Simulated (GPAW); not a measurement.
# PbS (Galena) (Fm-3m) in GPAW: further runs, part 2 of 2

GPAW 26.7.0.

**3. Relaxation of cell and atoms, PBE**

run.py reads:

```python
from ase.filters import FrechetCellFilter
from ase.io import read, write
from ase.optimize import LBFGS
from gpaw import GPAW, PW

atoms = read('POSCAR')

calc = GPAW(mode=PW(600),
            xc='PBE',
            kpts={'size': (8, 8, 8), 'gamma': True},
            occupations={'name': 'fermi-dirac', 'width': 0.05},
            nbands=19,
            convergence={'density': 1e-05, 'forces': 0.0001},
            maxiter=150,
            txt='gpaw.txt')
atoms.calc = calc
opt = LBFGS(FrechetCellFilter(atoms), trajectory='relax.traj', logfile='-')
done = opt.run(fmax=0.02, steps=40)
calc.write('gs.gpw')
write('result.traj', atoms)
print('Converged:', done)
print('Cell:', atoms.cell.cellpar().round(4))
print('Volume:', round(atoms.get_volume(), 4))
print(atoms.get_scaled_positions().round(5))
```

POSCAR reads:

```
PbS
1.0
    0.0000000000      2.9657500000      2.9657500000
    2.9657500000      0.0000000000      2.9657500000
    2.9657500000      2.9657500000      0.0000000000
Pb S
1 1
Direct
    0.0000000000      0.0000000000      0.0000000000
    0.5000000000      0.5000000000      0.5000000000
```

Potentials or basis: GPAW PAW data sets (gpaw-data 1.2.1), pw.

Run with:

```bash
OMP_NUM_THREADS=1 python run.py
```

It converged, with:

- Free energy: -8.9840 eV
- Relaxed volume: 26.99 Å³/atom
- Relaxed cell: a = 4.242 Å, b = 4.242 Å, c = 4.242 Å, α = 60.00°, β = 60.00°, γ = 60.00°
- Space group after relaxing (to 0.05 Å): Fm-3m (No. 225)
- Energy gained by relaxing: 5.8 meV/atom
- Ionic steps: 3
- Pressure after relaxing: 0.1 GPa
- Band gap on the k mesh: 0.43 eV, direct

The path:
| step | energy change (eV) | largest force (eV/Å) | pressure (GPa) | volume (Å³) |
| --- | --- | --- | --- | --- |
| 1 | 0.0000 | 0.0000 | 1.99 | 52.17 |
| 2 | -0.0041 | 0.0000 | 1.57 | 52.53 |
| 3 | -0.0117 | 0.0000 | 0.05 | 53.97 |

Final structure:
```xyz
2
Lattice="0.0000 2.9995 2.9995 2.9995 0.0000 2.9995 2.9995 2.9995 0.0000" Properties=species:S:1:pos:R:3 pbc="T T T"
Pb    0.0000    0.0000    0.0000
S     2.9995    2.9995    2.9995
```

Levels at points of the mesh, in eV from the valence-band top:
```
           k point  band 7  band 8  band 9  band 10  band 11  band 12  band 13  band 14
(0.00, 0.00, 0.00)   -6.04   -2.02   -2.02    -2.02     5.08     5.08     5.08     6.79
(0.50, 0.50, 0.00)   -7.08   -4.92   -3.23    -3.23     4.00     5.44     5.53     5.53
(0.50, 0.50, 0.50)   -8.60   -1.65   -1.65     0.00     0.43     2.00     2.00     8.62
```

Caveat: the real-space grid changes only in steps as the cell moves; spin-orbit coupling is left out, which as a rule narrows the gap of such compounds by several tenths of an eV.

**4. Relaxation of cell and atoms, LDA, target pressure 1 GPa, at which the enthalpy is minimised**

run.py reads:

```python
from ase import Atoms
from ase.filters import FrechetCellFilter
from ase.io import write
from ase.optimize import BFGS
from ase.units import GPa
from gpaw import GPAW, PW

atoms = Atoms(['Pb', 'S'],
              cell=[[0.0, 2.96575, 2.96575],
                    [2.96575, 0.0, 2.96575],
                    [2.96575, 2.96575, 0.0]],
              scaled_positions=[[0.0, 0.0, 0.0],
                                [0.5, 0.5, 0.5]],
              pbc=True)

calc = GPAW(mode=PW(600),
            xc='LDA',
            kpts={'size': (8, 8, 8), 'gamma': True},
            occupations={'name': 'fermi-dirac', 'width': 0.05},
            nbands=19,
            convergence={'density': 1e-05, 'forces': 0.0001},
            maxiter=150,
            txt='gpaw.txt')
atoms.calc = calc
opt = BFGS(FrechetCellFilter(atoms, scalar_pressure=1 * GPa), trajectory='relax.traj', logfile='-')
done = opt.run(fmax=0.05, steps=60)
calc.write('gs.gpw')
write('result.traj', atoms)
print('Converged:', done)
print('Cell:', atoms.cell.cellpar().round(4))
print('Volume:', round(atoms.get_volume(), 4))
print(atoms.get_scaled_positions().round(5))
```

Potentials or basis: the program's PAW data sets (release 1.2.1) made for this functional, pw.

Run with:

```bash
OMP_NUM_THREADS=1 python run.py
```

The run converged. Its results:

- Free energy: -10.2558 eV
- Relaxed volume: 24.38 Å³/atom
- Relaxed cell: a = 4.101 Å, b = 4.101 Å, c = 4.101 Å, α = 60.00°, β = 60.00°, γ = 60.00°
- Space group after relaxing (to 0.05 Å): Fm-3m (No. 225)
- Energy change on relaxing (the enthalpy is what falls): -9.3 meV/atom
- Ionic steps: 3
- Pressure after relaxing: 1.2 GPa
- Band gap on the k mesh: 0.08 eV, direct

The path:
```tsv
step	energy change (eV)	largest force (eV/Å)	pressure (GPa)	volume (Å³)
1	0.0000	0.0000	-2.83	52.17
2	-0.0105	0.0000	-2.11	51.48
3	-0.0186	0.0000	1.21	48.76
```

Final structure:
```cif
data_structure
_symmetry_space_group_name_H-M 'P 1'
_symmetry_Int_Tables_number 1
_cell_length_a 4.1007
_cell_length_b 4.1007
_cell_length_c 4.1007
_cell_angle_alpha 60.000
_cell_angle_beta 60.000
_cell_angle_gamma 60.000
_cell_volume 48.76
loop_
_atom_site_label
_atom_site_type_symbol
_atom_site_fract_x
_atom_site_fract_y
_atom_site_fract_z
_atom_site_occupancy
Pb1 Pb 0.00000 0.00000 0.00000 1
S1 S 0.50000 0.50000 0.50000 1
```

Levels at points of the mesh, in eV from the valence-band top:
| k point | band 6 | band 7 | band 8 | band 9 | band 10 | band 11 | band 12 | band 13 | band 14 | band 15 |
| --- | --- | --- | --- | --- | --- | --- | --- | --- | --- | --- |
| (0.00, 0.00, 0.00) | -14.23 | -5.97 | -2.53 | -2.53 | -2.53 | 5.22 | 5.22 | 5.22 | 6.43 | 6.43 |
| (0.50, 0.50, 0.00) | -12.21 | -7.39 | -5.88 | -3.94 | -3.94 | 3.42 | 5.66 | 5.78 | 5.78 | 11.06 |
| (0.50, 0.50, 0.50) | -12.78 | -9.35 | -2.05 | -2.05 | 0.00 | 0.08 | 1.63 | 1.63 | 8.56 | 9.87 |

Caveat: the real-space grid changes only in steps as the cell moves; spin-orbit coupling is left out, which as a rule narrows the gap of such compounds by several tenths of an eV. Zero-point motion and thermal expansion aren't in these numbers.

**5. Relaxation of cell and atoms, PBEsol**

run.py: that of step 4 with these lines changed.

```diff
@@ -3,5 +3,6 @@
 from ase.io import write
-from ase.optimize import BFGS
-from ase.units import GPa
-from gpaw import GPAW, PW
+from ase.optimize import FIRE
+from gpaw import GPAW, PW, setup_paths
+
+setup_paths.insert(0, '.')
 
@@ -16,3 +17,3 @@
 calc = GPAW(mode=PW(600),
-            xc='LDA',
+            xc='PBEsol',
             kpts={'size': (8, 8, 8), 'gamma': True},
@@ -24,4 +25,4 @@
 atoms.calc = calc
-opt = BFGS(FrechetCellFilter(atoms, scalar_pressure=1 * GPa), trajectory='relax.traj', logfile='-')
-done = opt.run(fmax=0.05, steps=60)
+opt = FIRE(FrechetCellFilter(atoms), trajectory='relax.traj', logfile='-')
+done = opt.run(fmax=0.02, steps=60)
 calc.write('gs.gpw')
```

Potentials or basis: PAW data sets generated in the run's folder for this functional, pw.

Run with:

```bash
gpaw-setup -f PBEsol Pb S
OMP_NUM_THREADS=1 python run.py
```

Hardware: 1 thread of Arm Neoverse V1, shared host.

It converged, with:

```
Free energy                            : -9.6748 eV
Relaxed volume                         : 25.53 Å³/atom
Relaxed cell                           : a = 4.164 Å, b = 4.164 Å, c = 4.164 Å, α = 60.00°, β = 60.00°, γ = 60.00°
Space group after relaxing (to 0.05 Å) : Fm-3m (No. 225)
Energy gained by relaxing              : 1.5 meV/atom
Ionic steps                            : 7
Pressure after relaxing                : 0.1 GPa
Band gap on the k mesh                 : 0.12 eV, direct
```

The path:
| step | energy change (eV) | largest force (eV/Å) | pressure (GPa) | volume (Å³) |
| --- | --- | --- | --- | --- |
| 1 | 0.0000 | 0.0000 | -1.10 | 52.17 |
| 2 | -0.0009 | 0.0000 | -0.96 | 52.03 |
| 3 | -0.0021 | 0.0000 | -0.67 | 51.77 |
| 4 | -0.0030 | 0.0000 | -0.29 | 51.43 |
| 5 | -0.0030 | 0.0000 | 0.14 | 51.05 |
| 6 | -0.0030 | 0.0000 | 0.13 | 51.05 |
| 7 | -0.0031 | 0.0000 | 0.12 | 51.06 |

Final structure:
```cif
data_structure
_symmetry_space_group_name_H-M 'P 1'
_symmetry_Int_Tables_number 1
_cell_length_a 4.1642
_cell_length_b 4.1642
_cell_length_c 4.1642
_cell_angle_alpha 60.000
_cell_angle_beta 60.000
_cell_angle_gamma 60.000
_cell_volume 51.06
loop_
_atom_site_label
_atom_site_type_symbol
_atom_site_fract_x
_atom_site_fract_y
_atom_site_fract_z
_atom_site_occupancy
Pb1 Pb 0.00000 0.00000 0.00000 1
S1 S 0.50000 0.50000 0.50000 1
```

Levels at points of the mesh, in eV from the valence-band top:
```
           k point  band 7  band 8  band 9  band 10  band 11  band 12  band 13  band 14
(0.00, 0.00, 0.00)   -6.02   -2.35   -2.35    -2.35     5.13     5.13     5.13     6.49
(0.50, 0.50, 0.00)   -7.25   -5.51   -3.68    -3.68     3.55     5.52     5.64     5.64
(0.50, 0.50, 0.50)   -9.03   -1.93   -1.93     0.00     0.12     1.75     1.75     8.45
```

Caveat: the real-space grid changes only in steps as the cell moves; spin-orbit coupling is left out, which as a rule narrows the gap of such compounds by several tenths of an eV.

**6. Overview**

```tsv
task	level	potentials or basis	cell	smearing	optimizer	fmax	max steps	convergence	target pressure	gap on the mesh (eV)	pressure (GPa)	relaxed volume (Å³/atom)
single point	PBE	GPAW PAW data sets (gpaw-data 1.2.1), pw	as given	gaussian 0.011 eV	-	-	-	-	-	0.31	2.0	-
relaxation of cell and atoms	PBE	GPAW PAW data sets (gpaw-data 1.2.1), pw	relaxed	fermi-dirac 0.05 eV	LBFGS	0.02 eV/Å	40	density=1e-05 forces=0.0001	-	0.43	0.1	26.99
relaxation of cell and atoms	LDA	the program's PAW data sets (release 1.2.1) made for this functional, pw	relaxed to 1 GPa	fermi-dirac 0.05 eV	BFGS	0.05 eV/Å	60	density=1e-05 forces=0.0001	1 GPa	0.08	1.2	-
relaxation of cell and atoms	PBEsol	PAW data sets generated in the run's folder for this functional, pw	relaxed	fermi-dirac 0.05 eV	FIRE	0.02 eV/Å	60	density=1e-05 forces=0.0001	-	0.12	0.1	25.53
```

Alike in all rows: no spin polarisation; k mesh 8 × 8 × 8; cutoff (eV) 600.

Caveats: spin-orbit coupling is left out, which as a rule narrows the gap of such compounds by several tenths of an eV; the real-space grid changes only in steps as the cell moves (some runs).

Total energies depend on the potentials used, so only differences within one code and one set of settings carry meaning.
